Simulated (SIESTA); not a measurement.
TaAu in SIESTA: the effect of pseudo set

The system is TaAu, a slab with vacuum.

```
CELL_PARAMETERS angstrom
2.91364 0.00000 0.00000
0.00000 2.91364 0.00000
0.00000 0.00000 25.24664
ATOMIC_POSITIONS crystal
Ta 0.50000 0.50000 0.29707
Au 0.00000 0.00000 0.37824
Ta 0.50000 0.50000 0.45941
Au 0.00000 0.00000 0.54059
Ta 0.50000 0.50000 0.62176
Au 0.00000 0.00000 0.70293
```

Alike in all runs:

* Program: SIESTA 5.4.2
* Task: band structure
* Functional: PBE
* Basis: DZP (energy shift 0.003 Ry; two zetas on semicore shells)
* Grid cutoff: 800 Ry
* Energy shift: 0.003 Ry
* k mesh: 9 × 9 × 1
* Occupations: fermi-dirac, width 0.05 eV
* Spin: no spin polarisation

```csv
pseudo set,largest force (eV/Å)
PseudoDojo 0.4 standard,0.72
PseudoDojo 0.4 stringent,0.63
PseudoDojo 0.5 standard,0.72
SG15 1.2,0.63
SPMS 1.0,0.57
unnamed-code NC,?
```

Problem. What does the run with pseudo set unnamed-code NC give?

Solution. Largest force 0.68 eV/Å.

The runs don't all hold the same shells in valence.

Cost: 6 timed runs behind this (PBE band structure; inputs of 6 atoms) took 1.9 to 3.7 min of wall time each (median 2.6 min), on one thread of Arm Neoverse V2. Launch command of the longest: `siesta < TaAu.fdf > TaAu.out 2>&1`. The hosts were shared with other jobs.
